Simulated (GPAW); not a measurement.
Runs of GPAW 26.7.0 on NbB2. Symmetry: P6/mmm, No. 191, hexagonal system. Conventional cell: a = 3.086 Å, b = 3.086 Å, c = 3.306 Å, α = 90.00°, β = 90.00°, γ = 120.00°. Nb (site symmetry 6/mmm) is surrounded by 12 B at 2.43 Å. Around B (site symmetry -6m2) lie 3 B at 1.78 Å. 

```csv
task,level,potentials or basis,spin,cell,k mesh,cutoff (eV),maxiter,ranks,exact-exchange share,band path,band points,mesh quality,gap on the mesh (eV),pressure (GPa),relaxed volume (Å³/atom)
single point,PBE0,"GPAW PAW data sets (gpaw-data 1.2.1), pw",off,as given,3 × 3 × 3,600,60,4,0.25,-,-,coarse,none,-,-
single point,PBEh(alpha),"GPAW PAW data sets (gpaw-data 1.2.1), pw",off,as given,3 × 3 × 3,600,60,4,0.2,-,-,coarse,none,-,-
band structure,PBEsol,"PAW data sets generated in the run's folder for this functional, pw",off,as given,10 × 10 × 8,800,150,-,-,"GMKGALHA,LM,KH",80,not flagged,-,-0.7,-
relaxation of cell and atoms,PBE,"GPAW PAW data sets (gpaw-data 1.2.1), pw",off,relaxed,10 × 10 × 8,800,150,-,-,-,-,not flagged,none,0.6,-
relaxation of cell and atoms,revPBE+D3(BJ),"the program's PAW data sets (release 1.2.1) made for this functional, pw",off,relaxed,10 × 10 × 8,800,150,-,-,-,-,not flagged,none,-0.1,8.87
single point,PBEh(alpha),"GPAW PAW data sets (gpaw-data 1.2.1), pw",off,as given,3 × 3 × 3,600,60,4,0.1,-,-,coarse,none,-,-
band structure,PBE,"GPAW PAW data sets (gpaw-data 1.2.1), pw","SOC, no magnetisation",as given,7 × 7 × 6,800,150,-,-,"GMKGALHA,LM,KH",80,not flagged,-,5.3,-
relaxation of cell and atoms,LDA,"the program's PAW data sets (release 1.2.1) made for this functional, pw",off,relaxed,10 × 10 × 8,800,150,-,-,-,-,not flagged,none,-0.1,(a)
```

Alike in all rows: smearing fermi-dirac 0.05 eV.

**Question.** Estimate the missing entries.

**Answer.** (a) 8.89.

Caveats: some runs use coarse meshes; exact exchange converges slowly with the k mesh, and this mesh is small (some runs); the PAW data sets were made with another functional, which shifts forces and pressure a little (some runs); the real-space grid changes only in steps as the cell moves (some runs); pairwise dispersion overbinds metals, which lowers pressure and volume (some runs); spin-orbit coupling was added after a scalar SCF, so levels and gaps hold it while energy, forces, pressure and moments don't (some runs); this program's spin-orbit splittings come out too wide for heavy elements (some runs).

A k mesh can miss the band edges, and rows without SOC leave out spin-orbit coupling on Nb.

A gap of «none» marks a metal or a gap under the smearing width.

Wall times with 3 atoms in the input: PBE band structure, 59 s on one thread; PBEsol band structure, 83 s on one thread; PBE cell relaxation, 2.5 min on one thread; LDA cell relaxation, 3.1 min on one thread; PBE0 single point, 3.1 min on 4 MPI ranks; PBEh(alpha) single point (2 runs), 2.8 to 3.4 min each on 4 MPI ranks; revPBE+D3(BJ) cell relaxation, 3.3 min on one thread. They ran on Arm Neoverse V1 or Arm Neoverse V2. This isn't a like-for-like benchmark. The hosts were shared with other jobs.
